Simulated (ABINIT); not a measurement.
Runs of ABINIT 10.8.3 (patched build) on TiSe. The structure is hexagonal, space group P6_3/mmc (No. 194). The conventional cell has a = 3.559 Å, b = 3.559 Å, c = 6.220 Å, α = 90.00°, β = 90.00°, γ = 120.00°. Se (site symmetry -6m2) is surrounded by 6 Ti at 2.58 Å. Around Ti (site symmetry -3m) lie 6 Se at 2.58 Å. 

| task | level | potentials or basis | cell | k mesh | cutoff (eV) | cell freedom (optcell) | cutoff smearing ecutsm (Ha) | optimiser (ionmov) | force stop (Ha/bohr) | fine-grid cutoff | gap on the mesh (eV) | pressure (GPa) | relaxed volume (Å³/atom) |
| --- | --- | --- | --- | --- | --- | --- | --- | --- | --- | --- | --- | --- | --- |
| relaxation of cell and atoms | AM05 | JTH PAW PBE v2.0 | relaxed | 7 × 7 × 4 | 490 | 2 | 0.5 | 2 | 0.0001 | 979.61 eV | none | 0.0 | 16.46 |
| single point | PBE | SG15 NC PBE v1.2 | as given | 9 × 9 × 5 | 707 | - | - | - | - | - | none | 4.6 | - |
| relaxation of cell and atoms | LDA | JTH PAW PBE v2.0 | relaxed | 7 × 7 × 4 | 490 | 2 | 0.5 | 2 | 0.0001 | 979.61 eV | none | 0.0 | 16.13 |
| single point | PBE | PseudoDojo NC SR PBE v0.5 standard | as given | 9 × 9 × 5 | 1170 | - | - | - | - | - | none | 4.6 | - |
| single point | PBE | unnamed-code NC PBE | as given | 9 × 9 × 5 | 1170 | - | - | - | - | - | none | (a) | - |
| single point | PBE | PseudoDojo NC SR PBE v0.4.1 standard | as given | 9 × 9 × 5 | 1170 | - | - | - | - | - | none | 4.6 | - |
| single point | PBE | SPMS NC PBE v1.0 | as given | 9 × 9 × 5 | 925 | - | - | - | - | - | none | 4.6 | - |
| single point | PBE | JTH PAW PBE v2.0 | as given | 9 × 9 × 5 | 408 | - | - | - | - | 816.342 eV | none | 4.8 | - |

Alike in all rows: no spin polarisation; smearing fermi-dirac 0.05 eV.

**Question.** Fill in the values left out.

**Answer.** (a) 4.5.

Caveats: the PAW data sets were made with another functional, which shifts forces and pressure a little (some runs).

A k mesh can miss the band edges, and the runs leave out spin-orbit coupling on Se.

A gap of «none» marks a metal or a gap under the smearing width.

The runs don't all hold the same shells in valence.

Wall times with 4 atoms in the input: LDA cell relaxation, 3.2 min on one thread of Arm Neoverse V2; AM05 cell relaxation, 6.5 min on one thread of Arm Neoverse V1; PBE single point (6 runs), 48 s to 12 min each on one thread of Arm Neoverse V1. Launch command: `abinit run.abi > log 2>&1`. This isn't a like-for-like benchmark. The hosts were shared with other jobs.
